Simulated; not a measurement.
**CuPt: equation of state with PBEsol**

The system is CuPt.

```xyz
2
Lattice="1.3623 0.7865 4.2445 -1.3623 0.7865 4.2445 0.0000 -1.5730 4.2445" Properties=species:S:1:pos:R:3 pbc="T T T"
Pt    0.0000    0.0000    6.3667
Cu    0.0000    0.0000    0.0000
```

The cell comes from a database or a generator and needn't be the stable form of this composition.

```
Program             : unnamed code
Task                : equation of state
Functional          : PBEsol
Potentials or basis : all-electron LAPW, scalar-relativistic
Basis error allowed : 0.001 eV/atom
k mesh              : 11 × 11 × 11
Occupations         : fermi-dirac, width 0.05 eV
Spin                : no spin polarisation
```

The equilibrium volume is 13.40 Å³/atom. The bulk modulus at fixed shape and positions is 229 GPa and the pressure derivative of the bulk modulus is 5.2.

Energy against volume, from the lowest point:
| volume (Å³/atom) | energy (meV/atom) |
| --- | --- |
| 12.825 | 19.38 |
| 13.098 | 5.11 |
| 13.371 | 0.00 |
| 13.644 | 2.95 |
| 13.916 | 13.00 |
| 14.189 | 29.30 |
| 14.462 | 51.09 |

All runs of the series together: 12 min on 1 thread of Arm Neoverse N1, with other jobs on the host.

Caveat: the cell was scaled at fixed shape and fractional positions, which overstates the stiffness of a crystal with free parameters, most of all of layers and chains. Spin-orbit coupling is left out, which matters for the levels of Pt.
